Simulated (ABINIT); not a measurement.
# YN (F-43m) in ABINIT: a series of runs

Aim: see how the results for YN move with the level of theory and the settings. Levels: PBEsol, RPBE, BLYP, AM05, r2SCAN. Tasks: single point.

All numbers are computed with ABINIT 10.8.3 (patched build); they aren't measurements. Logs are shortened: lines on timing, memory, paths and dates and some standing lists are left out, and cuts for length are marked. The log counts tension as positive stress, the text compression.

## 1. Starting point

The structure is cubic, space group F-43m (No. 216). The conventional cell has a = 5.296 Å, b = 5.296 Å, c = 5.296 Å, α = 90.00°, β = 90.00°, γ = 90.00°. Y (site symmetry -43m) is surrounded by 4 N at 2.29 Å. N (site symmetry -43m) has 4 Y at 2.29 Å as nearest neighbours.

The cell comes from a database or a generator and needn't be the stable form of this composition.

## 2. Single point, PBEsol

The input, run.abi:

```
pp_dirpath "./"
pseudos "Y.GGA_PBE-JTH.xml, N.GGA_PBE-JTH.xml"

acell 3*1.0 Angstrom
rprim
     0.0000000000     2.6479930000     2.6479930000
     2.6479930000     0.0000000000     2.6479930000
     2.6479930000     2.6479930000     0.0000000000
ntypat 2
znucl 39 7
natom 2
typat 1 2
xred
     0.0000000000     0.0000000000     0.0000000000
     0.2500000000     0.2500000000     0.2500000000

ecut 31.0
pawecutdg 53.0
pawxcdev 0

kptopt 1
ngkpt 9 9 9
nshiftk 1
shiftk 0.0 0.0 0.0

ixc -116133

nband 12
occopt 3
tsmear 0.05 eV

nstep 100
tolvrs 1.0e-9

iomode 3
prtwf 0
prtden 0
prteig 0
prtebands 0
enunit 2
```

Potentials or basis: JTH PAW PBE v2.0.

Command:

```sh
> abinit run.abi > log 2>&1
```

run.abo:

```text
.Version 10.8.3 of ABINIT
 Symmetries : space group F-4 3 m (#216); Bravais cF (face-center cubic)
================================================================================
 Values of the parameters that define the memory need of the present run
     intxc =       0    ionmov =       0      iscf =      17    lmnmax =      18
     lnmax =       6     mgfft =      36  mpssoang =       3    mqgrid =    3001
     natom =       2  nloc_mem =       2    nspden =       1   nspinor =       1
    nsppol =       1      nsym =      24    n1xccc =       1    ntypat =       2
    occopt =       3   xclevel =       2
       mpw =        2081          nfft =       46656          nkpt =          35
 PAW method is used; the additional fine FFT grid is defined by:
   mgfftf=        48    nfftf =    110592
================================================================================
================================================================================

--------------------------------------------------------------------------------
------------- Echo of variables that govern the present computation ------------
--------------------------------------------------------------------------------
 -outvars: echo values of preprocessed input variables --------
            acell      1.8897261259E+00  1.8897261259E+00  1.8897261259E+00 Bohr
              amu      8.89058500E+01  1.40067400E+01
             ecut      3.10000000E+01 Hartree
           enunit           2
              ixc     -116133
         kptrlatt        9    0    0      0    9    0      0    0    9
          kptrlen      6.36902872E+01
            natom           2
            nband          12
            ngfft          36      36      36
          ngfftdg          48      48      48
             nkpt          35
            nstep         100
             nsym          24
           ntypat           2
           occopt           3
        pawecutdg      5.30000000E+01 Hartree
         pawxcdev           0
           prtden           0
        prtebands           0
           prteig           0
            prtwf           0
            rprim      0.0000000000E+00  2.6479930000E+00  2.6479930000E+00
                       2.6479930000E+00  0.0000000000E+00  2.6479930000E+00
                       2.6479930000E+00  2.6479930000E+00  0.0000000000E+00
          spgroup         216
           tolvrs      1.00000000E-09
           tsmear      1.83746611E-03 Hartree
            typat      1  2
           useylm           1
           xangst      0.0000000000E+00  0.0000000000E+00  0.0000000000E+00
                       1.3239965000E+00  1.3239965000E+00  1.3239965000E+00
            xcart      0.0000000000E+00  0.0000000000E+00  0.0000000000E+00
                       2.5019907767E+00  2.5019907767E+00  2.5019907767E+00
             xred      0.0000000000E+00  0.0000000000E+00  0.0000000000E+00
                       2.5000000000E-01  2.5000000000E-01  2.5000000000E-01
            znucl       39.00000    7.00000

================================================================================

 chkinp: Checking input parameters for consistency.

================================================================================
== DATASET  1 ==================================================================

--- !DatasetInfo
iteration_state: {dtset: 1, }
dimensions: {natom: 2, nkpt: 35, mband: 12, nsppol: 1, nspinor: 1, nspden: 1, mpw: 2081, }
cutoff_energies: {ecut:  31.0, pawecutdg:  53.0, }
electrons: {nelect:   1.60000000E+01, charge:   0.00000000E+00, occopt:   3.00000000E+00, tsmear:   1.83746611E-03, }
meta: {optdriver: 0, ionmov: 0, optcell: 0, iscf: 17, paral_kgb: 0, }
...

 Real(R)+Recip(G) space primitive vectors, cartesian coordinates (Bohr,Bohr^-1):
 R(1)=  0.0000000  5.0039816  5.0039816  G(1)= -0.0999204  0.0999204  0.0999204
 R(2)=  5.0039816  0.0000000  5.0039816  G(2)=  0.0999204 -0.0999204  0.0999204
 R(3)=  5.0039816  5.0039816  0.0000000  G(3)=  0.0999204  0.0999204 -0.0999204
 Unit cell volume ucvol=  2.5059771E+02 bohr^3
 Angles (23,13,12)=  6.00000000E+01  6.00000000E+01  6.00000000E+01 degrees

 Coarse grid specifications (used for wave-functions):

 getcut: wavevector=  0.0000  0.0000  0.0000  ngfft=  36  36  36
         ecut(hartree)=     31.000   => boxcut(ratio)=   2.02967

 Fine grid specifications (used for densities):

 getcut: wavevector=  0.0000  0.0000  0.0000  ngfft=  48  48  48
         ecut(hartree)=     53.000   => boxcut(ratio)=   2.06970

--- Pseudopotential description ------------------------------------------------
- pspini: atom type   1  psp file is ./Y.GGA_PBE-JTH.xml
 Pseudopotential format is: paw10
 basis_size (lnmax)=  6 (lmn_size= 18), orbitals=   0   0   1   1   2   2
 Spheres core radius: rc_sph= 2.22006614
 Shapefunction is BESSEL type: shapef(r,l)=aa(1,l)*jl(q(1,l)*r)+aa(2,l)*jl(q(2,l)*r)
 Radius for shape functions =  1.86063522
 Compensation charge density is not taken into account in XC energy/potential

- pspini: atom type   2  psp file is ./N.GGA_PBE-JTH.xml
 Pseudopotential format is: paw10
 basis_size (lnmax)=  4 (lmn_size=  8), orbitals=   0   0   1   1
 Spheres core radius: rc_sph= 1.20497474
 Shapefunction is SIN type: shapef(r)=[sin(pi*r/rshp)/(pi*r/rshp)]**2
 Radius for shape functions =  1.00243812
 Compensation charge density is not taken into account in XC energy/potential

   2.90823293E+02                                ecore*ucvol(ha*bohr**3)
--------------------------------------------------------------------------------

[... 7 lines left out ...]

     iter   Etot(hartree)      deltaE(h)  residm     nres2
 ETOT  1  -48.876393216516    -4.888E+01 8.265E-02 5.557E+01
 ETOT  2  -48.856353955920     2.004E-02 3.023E-02 4.866E+01
 ETOT  3  -48.805369858781     5.098E-02 4.197E-03 2.528E+00
 ETOT  4  -48.805274963261     9.490E-05 3.489E-03 3.481E-01
 ETOT  5  -48.804581186788     6.938E-04 4.399E-04 1.909E-02
 ETOT  6  -48.804596465023    -1.528E-05 8.522E-04 3.722E-04
 ETOT  7  -48.804596787684    -3.227E-07 1.654E-04 1.686E-04
 ETOT  8  -48.804597012849    -2.252E-07 2.658E-04 5.500E-05
 ETOT  9  -48.804596963260     4.959E-08 1.144E-04 6.961E-07
 ETOT 10  -48.804596965177    -1.917E-09 1.015E-04 9.512E-07
 ETOT 11  -48.804596964225     9.519E-10 7.201E-05 3.181E-08
 ETOT 12  -48.804596964227    -2.665E-12 5.828E-05 1.890E-09
 ETOT 13  -48.804596964227     2.771E-13 4.270E-05 7.438E-11

 At SCF step   13       nres2   =  7.44E-11 < tolvrs=  1.00E-09 =>converged.

 Cartesian components of stress tensor (hartree/bohr^3)
  sigma(1 1)=  1.51776425E-04  sigma(3 2)=  0.00000000E+00
  sigma(2 2)=  1.51776425E-04  sigma(3 1)=  0.00000000E+00
  sigma(3 3)=  1.51776425E-04  sigma(2 1)=  0.00000000E+00

--- !ResultsGS
iteration_state: {dtset: 1, }
comment   : Summary of ground state results
lattice_vectors:
- [  0.0000000,   5.0039816,   5.0039816, ]
- [  5.0039816,   0.0000000,   5.0039816, ]
- [  5.0039816,   5.0039816,   0.0000000, ]
lattice_lengths: [   7.07670,    7.07670,    7.07670, ]
lattice_angles: [ 60.000,  60.000,  60.000, ] # degrees, (23, 13, 12)
lattice_volume:   2.5059771E+02
convergence: {deltae:  2.771E-13, res2:  7.438E-11, residm:  4.270E-05, diffor: null, }
etotal    :  -4.88045970E+01
entropy   :   0.00000000E+00
fermie    :   2.63131573E-01
cartesian_stress_tensor: # hartree/bohr^3
- [  1.51776425E-04,   0.00000000E+00,   0.00000000E+00, ]
- [  0.00000000E+00,   1.51776425E-04,   0.00000000E+00, ]
- [  0.00000000E+00,   0.00000000E+00,   1.51776425E-04, ]
pressure_GPa:  -4.4654E+00
xred      :
- [  0.0000E+00,   0.0000E+00,   0.0000E+00,  Y]
- [  2.5000E-01,   2.5000E-01,   2.5000E-01,  N]
cartesian_forces: # hartree/bohr
- [ -0.00000000E+00,  -0.00000000E+00,  -0.00000000E+00, ]
- [ -0.00000000E+00,  -0.00000000E+00,  -0.00000000E+00, ]
force_length_stats: {min:   0.00000000E+00, max:   0.00000000E+00, mean:   0.00000000E+00, }
...

 Integrated electronic density in atomic spheres:
 ------------------------------------------------
 Atom  Sphere_radius  Integrated_density
    1        2.22007          8.12075875
    2        1.20497          2.47162135

================================================================================

 ----iterations are completed or convergence reached----

 Mean square residual over all n,k,spin=   15.906E-08; max=  42.704E-06
 reduced coordinates (array xred) for    2 atoms
       0.000000000000      0.000000000000      0.000000000000
       0.250000000000      0.250000000000      0.250000000000
 rms dE/dt=  0.0000E+00; max dE/dt=  0.0000E+00; dE/dt below (all hartree)
    1       0.000000000000      0.000000000000      0.000000000000
    2       0.000000000000      0.000000000000      0.000000000000

 cartesian coordinates (angstrom) at end:
    1      0.00000000000000     0.00000000000000     0.00000000000000
    2      1.32399650000000     1.32399650000000     1.32399650000000

 cartesian forces (hartree/bohr) at end:
    1     -0.00000000000000    -0.00000000000000    -0.00000000000000
    2     -0.00000000000000    -0.00000000000000    -0.00000000000000
 frms,max,avg= 0.0000000E+00 0.0000000E+00   0.000E+00  0.000E+00  0.000E+00 h/b

 cartesian forces (eV/Angstrom) at end:
    1     -0.00000000000000    -0.00000000000000    -0.00000000000000
    2     -0.00000000000000    -0.00000000000000    -0.00000000000000
 frms,max,avg= 0.0000000E+00 0.0000000E+00   0.000E+00  0.000E+00  0.000E+00 e/A
 length scales=  1.889726125908  1.889726125908  1.889726125908 bohr
              =  1.000000000000  1.000000000000  1.000000000000 angstroms
 Fermi (or HOMO) energy (hartree) =   0.26313   Average Vxc (hartree)=  -0.37381
 Eigenvalues (hartree) for nkpt=  35  k points:
 kpt#   1, nband= 12, wtk=  0.00137, kpt=  0.0000  0.0000  0.0000 (reduced coord)
  -1.25303   -0.51466   -0.51466   -0.51466   -0.20685    0.16928    0.16928    0.16928
   0.29615    0.42305    0.42305    0.53647
      occupation numbers for kpt#   1
   2.00000    2.00000    2.00000    2.00000    2.00000    2.00000    2.00000    2.00000
   0.00000    0.00000    0.00000    0.00000
 prteigrs : prtvol=0 or 1, do not print more k-points.

 Fermi (or HOMO) energy (eV) =   7.16017   Average Vxc (eV)= -10.17184
 Eigenvalues (   eV  ) for nkpt=  35  k points:
 kpt#   1, nband= 12, wtk=  0.00137, kpt=  0.0000  0.0000  0.0000 (reduced coord)
 -34.09664  -14.00471  -14.00471  -14.00471   -5.62870    4.60627    4.60627    4.60627
   8.05875   11.51177   11.51177   14.59805
 prteigrs : prtvol=0 or 1, do not print more k-points.

--- !EnergyTerms
iteration_state     : {dtset: 1, }
comment             : Components of total free energy in Hartree
kinetic             :  1.66995956892746E+01
hartree             :  9.67356928083918E+00
xc                  : -1.06080249357169E+01
Ewald energy        : -3.78500006170541E+01
psp_core            :  1.16051856322974E+00
local_psp           : -3.90737370107643E+01
PAW spherical_terms :  1.11934804894654E+01
internal            : -4.88045985407264E+01
'-kT*entropy'       : -4.88186369622305E-12
total_energy        : -4.88045985407313E+01
total_energy_eV     : -1.32804078147188E+03
...

--- !EnergyTermsDC
iteration_state     : {dtset: 1, }
comment             : '"Double-counting" decomposition of free energy'
band_energy         : -4.91367467264200E+00
Ewald energy        : -3.78500006170541E+01
psp_core            :  1.16051856322974E+00
xc_dc               : -9.57246689678633E+00
PAW spherical_terms :  2.37102665903035E+00
internal            : -4.88045969642223E+01
'-kT*entropy'       : -4.88186369622305E-12
total_energy_dc     : -4.88045969642272E+01
total_energy_dc_eV  : -1.32804073857302E+03
...

--- !EnergyTermsWithPAWCore
iteration_state     : {dtset: 1, }
comment             : 'Components of total free energy, including PAW core contributions'
Total energy        : -3.43806597419664E+03
Total energy DC     : -3.43806597262013E+03
Total energy (eV)   : -9.35545411630297E+04
Total energy DC (eV): -9.35545411201308E+04
...

 Cartesian components of stress tensor (hartree/bohr^3)
  sigma(1 1)=  1.51776425E-04  sigma(3 2)=  0.00000000E+00
  sigma(2 2)=  1.51776425E-04  sigma(3 1)=  0.00000000E+00
  sigma(3 3)=  1.51776425E-04  sigma(2 1)=  0.00000000E+00

-Cartesian components of stress tensor (GPa)         [Pressure= -4.4654E+00 GPa]
- sigma(1 1)=  4.46541660E+00  sigma(3 2)=  0.00000000E+00
- sigma(2 2)=  4.46541660E+00  sigma(3 1)=  0.00000000E+00
- sigma(3 3)=  4.46541660E+00  sigma(2 1)=  0.00000000E+00

== END DATASET(S) ==============================================================
================================================================================

 -outvars: echo values of variables after computation  --------
            acell      1.8897261259E+00  1.8897261259E+00  1.8897261259E+00 Bohr
           etotal     -4.8804596964E+01
            fcart     -0.0000000000E+00 -0.0000000000E+00 -0.0000000000E+00
                      -0.0000000000E+00 -0.0000000000E+00 -0.0000000000E+00
            rprim      0.0000000000E+00  2.6479930000E+00  2.6479930000E+00
                       2.6479930000E+00  0.0000000000E+00  2.6479930000E+00
                       2.6479930000E+00  2.6479930000E+00  0.0000000000E+00
           strten      1.5177642536E-04  1.5177642536E-04  1.5177642536E-04
                       0.0000000000E+00  0.0000000000E+00  0.0000000000E+00
           xangst      0.0000000000E+00  0.0000000000E+00  0.0000000000E+00
                       1.3239965000E+00  1.3239965000E+00  1.3239965000E+00
             xred      0.0000000000E+00  0.0000000000E+00  0.0000000000E+00
                       2.5000000000E-01  2.5000000000E-01  2.5000000000E-01
 Calculation completed.
```

It took 33 s on 1 thread of Arm Neoverse V2, shared host; peak memory 0.14 GiB.

Results:

| Item | Value |
| --- | --- |
| Free energy | -1328.0407 eV |
| Pressure | -4.5 GPa |
| Band gap on the k mesh | 2.00 eV, indirect (least direct gap 2.25 eV) |
| Valence electrons inside the program's atomic spheres | Y 8.12; N 2.47 |

Levels at points of the mesh, in eV from the valence-band top:
| k point | band 4 | band 5 | band 6 | band 7 | band 8 | band 9 | band 10 | band 11 | band 12 |
| --- | --- | --- | --- | --- | --- | --- | --- | --- | --- |
| (0.00, 0.00, 0.00) | -20.06 | -11.69 | -1.45 | -1.45 | -1.45 | 2.00 | 5.45 | 5.45 | 8.54 |

Caveat: the PAW data sets were made with another functional, which shifts forces and pressure a little; an odd mesh through Γ misses points on the zone boundary, where band edges often lie.

(Part 1 of 3 ends here.)
